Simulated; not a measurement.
**Two states of NiF₂**

```yaml
crystal:
  lattice:
    - [4.64783, 0.00000, 0.00000]
    - [0.00000, 9.29566, 0.00000]
    - [0.00000, 0.00000, 3.08176]
  atoms:
    - { symbol: Ni, position: [0.00000, 0.00000, 0.00000] }
    - { symbol: Ni, position: [0.00000, 0.50000, 0.00000] }
    - { symbol: Ni, position: [0.50000, 0.25000, 0.50000] }
    - { symbol: Ni, position: [0.50000, 0.75000, 0.50000] }
    - { symbol: F, position: [0.30200, 0.15100, 0.00000] }
    - { symbol: F, position: [0.30200, 0.65100, 0.00000] }
    - { symbol: F, position: [0.19800, 0.40100, 0.50000] }
    - { symbol: F, position: [0.19800, 0.90100, 0.50000] }
    - { symbol: F, position: [0.69800, 0.34900, 0.00000] }
    - { symbol: F, position: [0.69800, 0.84900, 0.00000] }
    - { symbol: F, position: [0.80200, 0.09900, 0.50000] }
    - { symbol: F, position: [0.80200, 0.59900, 0.50000] }
```

The numbers come from plane-wave PAW DFT: r2SCAN, 500 eV, 4×2×6 (shifted by 0.5, 0, 0.5 steps) k points, cold occupations (width 0.2563 eV). Nothing was relaxed.

State A: Ni1 up, Ni2 down, Ni3 up, Ni4 down (collinear spin). State B: Ni1 down, Ni2 down, Ni3 up, Ni4 up (collinear spin).

Problem. Which state is lower, and how do they differ?

Solution. State B is lower by 4.9 meV an atom at zero smearing.

| state | free energy (meV/atom) | largest moment in a small sphere (μB) | net moment (μB/cell) | gap on mesh (eV) | pressure (GPa) | largest force (eV/Å) |
| --- | --- | --- | --- | --- | --- | --- |
| A | 4.9 | 1.72 | 0.00 | 3.01 | -0.8 | 0.15 |
| B | 0.0 | 1.70 | 0.00 | 3.16 | -1.0 | 0.10 |

Origin: a database entry at a rescaled volume. Caveats: wide smearing; gaps of Fe, Co and Ni magnets come out low on these datasets; an odd or shifted mesh can miss the band edges, so this level's true gap may be smaller.

Timing: of two timed runs behind this (inputs of 12 atoms), the shorter took 57 s of wall time and the longer 98 s, on 2 threads (processor not recorded). The program was a development build.
